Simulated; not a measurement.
## SiO₂ (P3_121), comparing deformations

Theory: DFT r2SCAN, scalar-relativistic, plane waves, PAW. Cutoff 500 eV, Γ-centred 6×6×4 k-points, Gaussian smearing of 0.05 eV. No spin polarisation. Energies are free energies at this smearing, counted from the undisturbed cell; pressure is positive in compression.

The undisturbed cell (relaxed at this level):

```
CELL_PARAMETERS angstrom
4.26245 -2.46090 0.00000
4.26245 2.46090 0.00000
0.00000 0.00000 5.41684
ATOMIC_POSITIONS crystal
Si 0.46900 0.00010 0.16667
Si 0.53079 0.46921 0.50000
Si 0.99990 0.53100 0.83333
O 0.26869 0.58688 0.71525
O 0.85548 0.41331 0.61808
O 0.58669 0.14452 0.38192
O 0.14433 0.26894 0.04860
O 0.41312 0.73131 0.28475
O 0.73106 0.85567 0.95140
```

The cell is strained by ε times a Voigt pattern (xx, yy, zz, yz, xz, xy; engineering shear) with fractional coordinates fixed. τ = (1/V0) dE/dε comes from the stress tensor. Of each scan, only the three points used here are listed.

| pattern | ε | τ (GPa) |
| --- | --- | --- |
| (1, 1, 0, 0, 0, 0) | -0.0150 | -14.05 |
| (1, 1, 0, 0, 0, 0) | 0.0000 | 0.01 |
| (1, 1, 0, 0, 0, 0) | 0.0150 | 12.78 |
| (0, 0, 1, 0, 0, 0) | -0.0150 | -4.72 |
| (0, 0, 1, 0, 0, 0) | 0.0000 | -0.01 |
| (0, 0, 1, 0, 0, 0) | 0.0150 | 4.46 |
| (0, 1, 0, 0, 0, 0) | -0.0100 | -3.62 |
| (0, 1, 0, 0, 0, 0) | 0.0000 | 0.00 |
| (0, 1, 0, 0, 0, 0) | 0.0050 | 1.75 |

Question: Which constants do the scans give, and which deformation costs least for the same size of strain tensor?

Answer: The slope dτ/dε at zero (parabola through three points) is pᵀCp: (1, 1, 0, 0, 0, 0) gives C11 + C22 + 2 C12 = 894 GPa; (0, 0, 1, 0, 0, 0) gives C33 = 306 GPa; (0, 1, 0, 0, 0, 0) gives C22 = 353 GPa. The size of the strain tensor, ε:ε, is ε² times 2.0, 1.0, 1.0. Per unit of it the stiffnesses are 447, 306, 353 GPa, so (0, 0, 1, 0, 0, 0) is the softest of these: at ε:ε = (1 %)² the quadratic term costs 1.21 meV/atom against 1.76 for the stiffest. These are clamped-ion values.

Forces appear on the atoms along this scan, and letting them relax would lower the energy and soften the response.

Time and hardware: 27 of the runs behind this (r2SCAN single point; inputs of 9 atoms) took 17 to 27 s of wall time each (median 21 s), on 2 threads of Arm Neoverse V1 or Arm Neoverse V2. Launch command: `dft run input.yaml --threads 2 --pin off --max-ram 5120MiB --backend cpu --events-out ev --progress --plain --runs-dir out`. The hosts were shared, and the program was a development build.
